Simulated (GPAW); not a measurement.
# ZrC (Fm-3m) in GPAW: settings compared

One crystal, ZrC, is run at these levels: RPBE+D3(BJ), RPBE+D4; tasks: relaxation of cell and atoms.

Program: GPAW 26.7.0. These are calculated values, not measurements. Logs are shortened: lines on timing, memory, paths and dates and some standing lists are left out, and cuts for length are marked. The log counts tension as positive stress, the text compression.

## (1) The structure

Symmetry: Fm-3m, No. 225, cubic system. Conventional cell: a = 4.730 Å, b = 4.730 Å, c = 4.730 Å, α = 90.00°, β = 90.00°, γ = 90.00°. Zr (site symmetry m-3m) is surrounded by 6 C at 2.37 Å. C (site symmetry m-3m) is surrounded by 6 Zr at 2.37 Å.

## (2) Relaxation of cell and atoms, RPBE+D3(BJ)

run.py reads:

```python
from ase import Atoms
from ase.calculators.mixing import SumCalculator
from ase.filters import FrechetCellFilter
from ase.io import write
from ase.optimize import LBFGS
from dftd3.ase import DFTD3
from gpaw import GPAW, PW

atoms = Atoms(['Zr', 'C'],
              cell=[[0.0, 2.365, 2.365],
                    [2.365, 0.0, 2.365],
                    [2.365, 2.365, 0.0]],
              scaled_positions=[[0.5, 0.5, 0.5],
                                [0.0, 0.0, 0.0]],
              pbc=True)

calc = GPAW(mode=PW(800),
            xc='RPBE',
            kpts={'size': (10, 10, 10), 'gamma': True},
            occupations={'name': 'fermi-dirac', 'width': 0.05},
            nbands=18,
            convergence={'density': 1e-05, 'forces': 0.0001},
            maxiter=150,
            txt='gpaw.txt')
atoms.calc = SumCalculator([calc, DFTD3(method='rpbe', damping='d3bj')])
opt = LBFGS(FrechetCellFilter(atoms), trajectory='relax.traj', logfile='-')
done = opt.run(fmax=0.05, steps=100)
calc.write('gs.gpw')
write('result.traj', atoms)
print('Converged:', done)
print('Cell:', atoms.cell.cellpar().round(4))
print('Volume:', round(atoms.get_volume(), 4))
print(atoms.get_scaled_positions().round(5))
```

Potentials or basis: the program's PAW data sets (release 1.2.1) made for this functional, pw.

Command:

```sh
OMP_NUM_THREADS=1 python run.py
```

gpaw.txt:

```text
__  _  _
 | _ |_)|_||  |
 |__||  | ||/\| - 26.7.0

Input parameters:
  mode=PW(ecut=800.0),
  convergence={'density': 1e-05, 'forces': 0.0001},
  kpts=MonkhorstPack(size=(10, 10, 10), gamma=True),
  maxiter=150,
  nbands=18,
  occupations=Occupations(name='fermi-dirac', width=0.05),
  xc=XC(name='RPBE')

Diagonalizing LCAO Hamiltonian
Converting LCAO to pw mode

               Zr

       C

Atoms  # Å, Bohr magnetons
|   | symbol |        x |        y |        z |    initial magnetic moments |
|---|--------|----------|----------|----------|-----------------------------|
| 0 |     Zr | 2.365000 | 2.365000 | 2.365000 | ( 0.0000,  0.0000,  0.0000) |
| 1 |      C | 0.000000 | 0.000000 | 0.000000 | ( 0.0000,  0.0000,  0.0000) |

Unit cell  # Å
| periodic |        x |        y |        z |  lengths |    angles |
|----------|----------|----------|----------|----------|-----------|
|      yes | 0.000000 | 2.365000 | 2.365000 | 3.344615 | 60.000000 |
|      yes | 2.365000 | 0.000000 | 2.365000 | 3.344615 | 60.000000 |
|      yes | 2.365000 | 2.365000 | 0.000000 | 3.344615 | 60.000000 |

Number of symmetries: 48
Symmetry operations  # r_c * U_cc + t_c -> r_c
|    | kind |            matrix            |
|----|------|------------------------------|
|  0 |  σ   |  1, 0, 0,  1, 0,-1,  1,-1, 0 |
|  1 |  C2  |  1, 0, 0,  1,-1, 0,  1, 0,-1 |
|  2 |  E   |  1, 0, 0,  0, 1, 0,  0, 0, 1 |
|  3 |  σ   |  1, 0, 0,  0, 0, 1,  0, 1, 0 |
|  4 |  C4  |  1, 0,-1,  1, 0, 0,  1,-1, 0 |
|  5 |  S6  |  1, 0,-1,  1,-1, 0,  1, 0, 0 |
|  6 |  σ   |  1, 0,-1,  0, 1,-1,  0, 0,-1 |
|  7 |  C3  |  1, 0,-1,  0, 0,-1,  0, 1,-1 |
|  8 |  S6  |  1,-1, 0,  1, 0, 0,  1, 0,-1 |
|  9 |  C4  |  1,-1, 0,  1, 0,-1,  1, 0, 0 |
| 10 |  C3  |  1,-1, 0,  0,-1, 1,  0,-1, 0 |
| 11 |  σ   |  1,-1, 0,  0,-1, 0,  0,-1, 1 |
| 12 |  σ   |  0, 1, 0,  1, 0, 0,  0, 0, 1 |
| 13 |  C4  |  0, 1, 0,  0, 1,-1, -1, 1, 0 |
| 14 |  C3  |  0, 1, 0,  0, 0, 1,  1, 0, 0 |
| 15 |  S6  |  0, 1, 0, -1, 1, 0,  0, 1,-1 |
| 16 |  C2  |  0, 1,-1,  1, 0,-1,  0, 0,-1 |
| 17 |  σ   |  0, 1,-1,  0, 1, 0, -1, 1, 0 |
| 18 |  S4  |  0, 1,-1,  0, 0,-1,  1, 0,-1 |
| 19 |  C4  |  0, 1,-1, -1, 1, 0,  0, 1, 0 |
| 20 |  C3  |  0, 0, 1,  1, 0, 0,  0, 1, 0 |
| 21 |  σ   |  0, 0, 1,  0, 1, 0,  1, 0, 0 |
[... 192 lines left out ...]
Eigenvalues  # (at kpt = [0.000, 0.000, 0.000])
| band index |      eig [eV] | occ [0-2] |
|------------|---------------|-----------|
|          0 |       -37.897 |     2.000 |
|          1 |       -15.631 |     2.000 |
|          2 |       -15.631 |     2.000 |
|          3 |       -15.631 |     2.000 |
|          4 |        -0.964 |     2.000 |
|          5 |        11.260 |     0.000 |
|          6 |        11.260 |     0.000 |
|          7 |        11.260 |     0.000 |
|          8 |        11.429 |     0.000 |
|          9 |        11.429 |     0.000 |
|         10 |        11.429 |     0.000 |
|         11 |        13.079 |     0.000 |
|         12 |        13.079 |     0.000 |
|        ... |               |           |
|         17 |        32.286 |     0.000 |

No gap
No difference between direct/indirect transitions

Stress tensor  # eV/Ang^3
|        x |         y |         z |
|----------|-----------|-----------|
| 0.001971 |  0.000000 |  0.000000 |
| 0.000000 |  0.001971 | -0.000000 |
| 0.000000 | -0.000000 |  0.001971 |

Forces  # eV/Ang
|       x |       y |       z |
|---------|---------|---------|
| 0.00000 | 0.00000 | 0.00000 |  # Zr   0
| 0.00000 | 0.00000 | 0.00000 |  # C    1

Interpolating wave functions to new cell

               Zr

       C

Atoms  # Å, Bohr magnetons
|   | symbol |        x |        y |         z |    initial magnetic moments |
|---|--------|----------|----------|-----------|-----------------------------|
| 0 |     Zr | 2.318328 | 2.318328 |  2.318328 | ( 0.0000,  0.0000,  0.0000) |
| 1 |      C | 0.000000 | 0.000000 | -0.000000 | ( 0.0000,  0.0000,  0.0000) |

Unit cell  # Å
| periodic |         x |         y |        z |  lengths |    angles |
|----------|-----------|-----------|----------|----------|-----------|
|      yes | -0.000000 |  2.318328 | 2.318328 | 3.278611 | 60.000000 |
|      yes |  2.318328 | -0.000000 | 2.318328 | 3.278611 | 60.000000 |
|      yes |  2.318328 |  2.318328 | 0.000000 | 3.278611 | 60.000000 |

Number of symmetries: 48
Symmetry operations  # r_c * U_cc + t_c -> r_c
|    | kind |            matrix            |
|----|------|------------------------------|
|  0 |  σ   |  1, 0, 0,  1, 0,-1,  1,-1, 0 |
|  1 |  C2  |  1, 0, 0,  1,-1, 0,  1, 0,-1 |
|  2 |  E   |  1, 0, 0,  0, 1, 0,  0, 0, 1 |
|  3 |  σ   |  1, 0, 0,  0, 0, 1,  0, 1, 0 |
|  4 |  C4  |  1, 0,-1,  1, 0, 0,  1,-1, 0 |
|  5 |  S6  |  1, 0,-1,  1,-1, 0,  1, 0, 0 |
|  6 |  σ   |  1, 0,-1,  0, 1,-1,  0, 0,-1 |
|  7 |  C3  |  1, 0,-1,  0, 0,-1,  0, 1,-1 |
|  8 |  S6  |  1,-1, 0,  1, 0, 0,  1, 0,-1 |
|  9 |  C4  |  1,-1, 0,  1, 0,-1,  1, 0, 0 |
| 10 |  C3  |  1,-1, 0,  0,-1, 1,  0,-1, 0 |
| 11 |  σ   |  1,-1, 0,  0,-1, 0,  0,-1, 1 |
| 12 |  σ   |  0, 1, 0,  1, 0, 0,  0, 0, 1 |
| 13 |  C4  |  0, 1, 0,  0, 1,-1, -1, 1, 0 |
| 14 |  C3  |  0, 1, 0,  0, 0, 1,  1, 0, 0 |
| 15 |  S6  |  0, 1, 0, -1, 1, 0,  0, 1,-1 |
| 16 |  C2  |  0, 1,-1,  1, 0,-1,  0, 0,-1 |
| 17 |  σ   |  0, 1,-1,  0, 1, 0, -1, 1, 0 |
| 18 |  S4  |  0, 1,-1,  0, 0,-1,  1, 0,-1 |
| 19 |  C4  |  0, 1,-1, -1, 1, 0,  0, 1, 0 |
| 20 |  C3  |  0, 0, 1,  1, 0, 0,  0, 1, 0 |
| 21 |  σ   |  0, 0, 1,  0, 1, 0,  1, 0, 0 |
[... 211 lines left out ...]
No gap
No difference between direct/indirect transitions

Stress tensor  # eV/Ang^3
|         x |         y |         z |
|-----------|-----------|-----------|
| -0.087585 |  0.000000 |  0.000000 |
|  0.000000 | -0.087585 | -0.000000 |
|  0.000000 | -0.000000 | -0.087585 |

Forces  # eV/Ang
|       x |        y |        z |
|---------|----------|----------|
| 0.00000 | -0.00000 |  0.00000 |  # Zr   0
| 0.00000 |  0.00000 | -0.00000 |  # C    1

Interpolating wave functions to new cell

              Zr

       C

Atoms  # Å, Bohr magnetons
|   | symbol |         x |        y |         z |    initial magnetic moments |
|---|--------|-----------|----------|-----------|-----------------------------|
| 0 |     Zr |  2.240470 | 2.240470 |  2.240470 | ( 0.0000,  0.0000,  0.0000) |
| 1 |      C | -0.000000 | 0.000000 | -0.000000 | ( 0.0000,  0.0000,  0.0000) |

Unit cell  # Å
| periodic |        x |         y |        z |  lengths |    angles |
|----------|----------|-----------|----------|----------|-----------|
|      yes | 0.000000 |  2.240470 | 2.240470 | 3.168503 | 60.000000 |
|      yes | 2.240470 | -0.000000 | 2.240470 | 3.168503 | 60.000000 |
|      yes | 2.240470 |  2.240470 | 0.000000 | 3.168503 | 60.000000 |

Number of symmetries: 48
Symmetry operations  # r_c * U_cc + t_c -> r_c
|    | kind |            matrix            |
|----|------|------------------------------|
|  0 |  σ   |  1, 0, 0,  1, 0,-1,  1,-1, 0 |
|  1 |  C2  |  1, 0, 0,  1,-1, 0,  1, 0,-1 |
|  2 |  E   |  1, 0, 0,  0, 1, 0,  0, 0, 1 |
|  3 |  σ   |  1, 0, 0,  0, 0, 1,  0, 1, 0 |
|  4 |  C4  |  1, 0,-1,  1, 0, 0,  1,-1, 0 |
|  5 |  S6  |  1, 0,-1,  1,-1, 0,  1, 0, 0 |
|  6 |  σ   |  1, 0,-1,  0, 1,-1,  0, 0,-1 |
|  7 |  C3  |  1, 0,-1,  0, 0,-1,  0, 1,-1 |
|  8 |  S6  |  1,-1, 0,  1, 0, 0,  1, 0,-1 |
|  9 |  C4  |  1,-1, 0,  1, 0,-1,  1, 0, 0 |
| 10 |  C3  |  1,-1, 0,  0,-1, 1,  0,-1, 0 |
| 11 |  σ   |  1,-1, 0,  0,-1, 0,  0,-1, 1 |
| 12 |  σ   |  0, 1, 0,  1, 0, 0,  0, 0, 1 |
| 13 |  C4  |  0, 1, 0,  0, 1,-1, -1, 1, 0 |
| 14 |  C3  |  0, 1, 0,  0, 0, 1,  1, 0, 0 |
| 15 |  S6  |  0, 1, 0, -1, 1, 0,  0, 1,-1 |
| 16 |  C2  |  0, 1,-1,  1, 0,-1,  0, 0,-1 |
| 17 |  σ   |  0, 1,-1,  0, 1, 0, -1, 1, 0 |
| 18 |  S4  |  0, 1,-1,  0, 0,-1,  1, 0,-1 |
| 19 |  C4  |  0, 1,-1, -1, 1, 0,  0, 1, 0 |
| 20 |  C3  |  0, 0, 1,  1, 0, 0,  0, 1, 0 |
| 21 |  σ   |  0, 0, 1,  0, 1, 0,  1, 0, 0 |
[... 211 lines left out ...]
No gap
No difference between direct/indirect transitions

Stress tensor  # eV/Ang^3
|         x |         y |         z |
|-----------|-----------|-----------|
| -0.296337 |  0.000000 |  0.000000 |
|  0.000000 | -0.296337 |  0.000000 |
|  0.000000 |  0.000000 | -0.296337 |

Forces  # eV/Ang
|       x |       y |        z |
|---------|---------|----------|
| 0.00000 | 0.00000 |  0.00000 |  # Zr   0
| 0.00000 | 0.00000 | -0.00000 |  # C    1

Interpolating wave functions to new cell

              Zr

       C

Atoms  # Å, Bohr magnetons
|   | symbol |        x |        y |        z |    initial magnetic moments |
|---|--------|----------|----------|----------|-----------------------------|
| 0 |     Zr | 2.252486 | 2.252486 | 2.252486 | ( 0.0000,  0.0000,  0.0000) |
| 1 |      C | 0.000000 | 0.000000 | 0.000000 | ( 0.0000,  0.0000,  0.0000) |

Unit cell  # Å
| periodic |        x |         y |         z |  lengths |    angles |
|----------|----------|-----------|-----------|----------|-----------|
|      yes | 0.000000 |  2.252486 |  2.252486 | 3.185496 | 60.000000 |
|      yes | 2.252486 | -0.000000 |  2.252486 | 3.185496 | 60.000000 |
|      yes | 2.252486 |  2.252486 | -0.000000 | 3.185496 | 60.000000 |

Number of symmetries: 48
Symmetry operations  # r_c * U_cc + t_c -> r_c
|    | kind |            matrix            |
|----|------|------------------------------|
|  0 |  σ   |  1, 0, 0,  1, 0,-1,  1,-1, 0 |
|  1 |  C2  |  1, 0, 0,  1,-1, 0,  1, 0,-1 |
|  2 |  E   |  1, 0, 0,  0, 1, 0,  0, 0, 1 |
|  3 |  σ   |  1, 0, 0,  0, 0, 1,  0, 1, 0 |
|  4 |  C4  |  1, 0,-1,  1, 0, 0,  1,-1, 0 |
|  5 |  S6  |  1, 0,-1,  1,-1, 0,  1, 0, 0 |
|  6 |  σ   |  1, 0,-1,  0, 1,-1,  0, 0,-1 |
|  7 |  C3  |  1, 0,-1,  0, 0,-1,  0, 1,-1 |
|  8 |  S6  |  1,-1, 0,  1, 0, 0,  1, 0,-1 |
|  9 |  C4  |  1,-1, 0,  1, 0,-1,  1, 0, 0 |
| 10 |  C3  |  1,-1, 0,  0,-1, 1,  0,-1, 0 |
| 11 |  σ   |  1,-1, 0,  0,-1, 0,  0,-1, 1 |
| 12 |  σ   |  0, 1, 0,  1, 0, 0,  0, 0, 1 |
| 13 |  C4  |  0, 1, 0,  0, 1,-1, -1, 1, 0 |
| 14 |  C3  |  0, 1, 0,  0, 0, 1,  1, 0, 0 |
| 15 |  S6  |  0, 1, 0, -1, 1, 0,  0, 1,-1 |
| 16 |  C2  |  0, 1,-1,  1, 0,-1,  0, 0,-1 |
| 17 |  σ   |  0, 1,-1,  0, 1, 0, -1, 1, 0 |
| 18 |  S4  |  0, 1,-1,  0, 0,-1,  1, 0,-1 |
| 19 |  C4  |  0, 1,-1, -1, 1, 0,  0, 1, 0 |
| 20 |  C3  |  0, 0, 1,  1, 0, 0,  0, 1, 0 |
| 21 |  σ   |  0, 0, 1,  0, 1, 0,  1, 0, 0 |
[... 210 lines left out ...]
No gap
No difference between direct/indirect transitions

Stress tensor  # eV/Ang^3
|         x |         y |         z |
|-----------|-----------|-----------|
| -0.258422 | -0.000000 |  0.000000 |
| -0.000000 | -0.258422 |  0.000000 |
|  0.000000 |  0.000000 | -0.258422 |

Forces  # eV/Ang
|       x |        y |        z |
|---------|----------|----------|
| 0.00000 |  0.00000 | -0.00000 |  # Zr   0
| 0.00000 | -0.00000 | -0.00000 |  # C    1

# Writing to gs.gpw (mode='')
```

Run time: 98 s. Hardware: 1 thread of Arm Neoverse V1, shared host; peak memory 0.24 GiB.

Results:

```yaml
Free_energy: -22.5433 eV
Relaxed_volume: 11.43 Å³/atom
Relaxed_cell: a = 3.185 Å, b = 3.185 Å, c = 3.185 Å, α = 60.00°, β = 60.00°, γ = 60.00°
Space_group_after_relaxing_to_0.05_Å: Fm-3m (No. 225)
Energy_gained_by_relaxing: 214.2 meV/atom
Ionic_steps: 4
Pressure_after_relaxing: -0.4 GPa
Band_gap_on_the_k_mesh: none (metal or under the smearing width)
Dispersion_energy_per_atom: -2.722 eV
```

Step by step:
| step | energy change (eV) | largest force (eV/Å) | pressure (GPa) | volume (Å³) |
| --- | --- | --- | --- | --- |
| 1 | 0.0000 | 0.0000 | -33.80 | 26.46 |
| 2 | -0.2720 | 0.0000 | -22.66 | 24.92 |
| 3 | -0.4232 | 0.0000 | 4.66 | 22.49 |
| 4 | -0.4284 | 0.0000 | -0.39 | 22.86 |

Final structure:
```
Zr C
1.0
     0.00000    2.25249    2.25249
     2.25249    0.00000    2.25249
     2.25249    2.25249    0.00000
Zr C
1 1
Cartesian
  2.2525 2.2525 2.2525
  0.0000 0.0000 0.0000
```

Caveat: the real-space grid changes only in steps as the cell moves; the volume moved by -14 % from the deposited cell, more than functionals usually miss; pairwise dispersion overbinds metals, which lowers pressure and volume.

## (3) Relaxation of cell and atoms, RPBE+D4

run.py reads:

```python
from ase.calculators.mixing import SumCalculator
from ase.filters import FrechetCellFilter
from ase.io import read, write
from ase.optimize import BFGS
from dftd4.ase import DFTD4
from gpaw import GPAW, PW

atoms = read('POSCAR')

calc = GPAW(mode=PW(800),
            xc='RPBE',
            kpts={'size': (10, 10, 10), 'gamma': True},
            occupations={'name': 'fermi-dirac', 'width': 0.05},
            nbands=18,
            convergence={'density': 1e-05, 'forces': 0.0001},
            maxiter=150,
            txt='gpaw.txt')
atoms.calc = SumCalculator([calc, DFTD4(method='rpbe')])
opt = BFGS(FrechetCellFilter(atoms), trajectory='relax.traj', logfile='-')
done = opt.run(fmax=0.02, steps=100)
calc.write('gs.gpw')
write('result.traj', atoms)
print('Converged:', done)
print('Cell:', atoms.cell.cellpar().round(4))
print('Volume:', round(atoms.get_volume(), 4))
print(atoms.get_scaled_positions().round(5))
```

POSCAR reads:

```
ZrC
1.0
    0.0000000000      2.3650000000      2.3650000000
    2.3650000000      0.0000000000      2.3650000000
    2.3650000000      2.3650000000      0.0000000000
Zr C
1 1
Direct
    0.5000000000      0.5000000000      0.5000000000
    0.0000000000      0.0000000000      0.0000000000
```

Potentials or basis: the program's PAW data sets (release 1.2.1) made for this functional, pw.

Command:

```sh
OMP_NUM_THREADS=1 python run.py
```

Run time: 2.7 min. Hardware: 1 thread of Arm Neoverse V1, shared host; peak memory 0.28 GiB.

It converged, with:

```
Free energy                            : -18.4610 eV
Relaxed volume                         : 12.80 Å³/atom
Relaxed cell                           : a = 3.308 Å, b = 3.308 Å, c = 3.308 Å, α = 60.00°, β = 60.00°, γ = 60.00°
Space group after relaxing (to 0.05 Å) : Fm-3m (No. 225)
Energy gained by relaxing              : 8.8 meV/atom
Ionic steps                            : 3
Pressure after relaxing                : 0.2 GPa
Band gap on the k mesh                 : none (metal or under the smearing width)
Dispersion energy per atom             : -0.485 eV
```

The path:
```
step  energy change (eV)  largest force (eV/Å)  pressure (GPa)  volume (Å³)
   1              0.0000                0.0000           -6.83        26.46
   2             -0.0108                0.0000           -4.40        26.14
   3             -0.0176                0.0000            0.16        25.59
```

Final structure:
```xyz
2
Lattice="0.0000 2.3390 2.3390 2.3390 0.0000 2.3390 2.3390 2.3390 0.0000" Properties=species:S:1:pos:R:3 pbc="T T T"
Zr    2.3390    2.3390    2.3390
C     0.0000    0.0000    0.0000
```

Levels at points of the mesh, in eV from the Fermi level:
| k point | band 5 | band 6 | band 7 | band 8 | band 9 | band 10 | band 11 | band 12 |
| --- | --- | --- | --- | --- | --- | --- | --- | --- |
| (0.00, 0.00, 0.00) | -11.42 | 0.93 | 0.93 | 0.93 | 1.10 | 1.10 | 1.10 | 2.84 |
| (0.50, 0.00, 0.00) | -8.31 | -5.35 | -2.98 | -2.98 | 4.57 | 4.57 | 5.42 | 6.58 |
| (0.50, 0.50, 0.00) | -10.26 | -2.07 | -1.79 | 0.06 | 0.06 | 4.50 | 5.75 | 5.75 |
| (0.50, 0.50, 0.50) | -8.31 | -5.35 | -2.98 | -2.98 | 4.57 | 4.57 | 5.42 | 6.58 |

Caveat: the real-space grid changes only in steps as the cell moves; pairwise dispersion overbinds metals, which lowers pressure and volume.
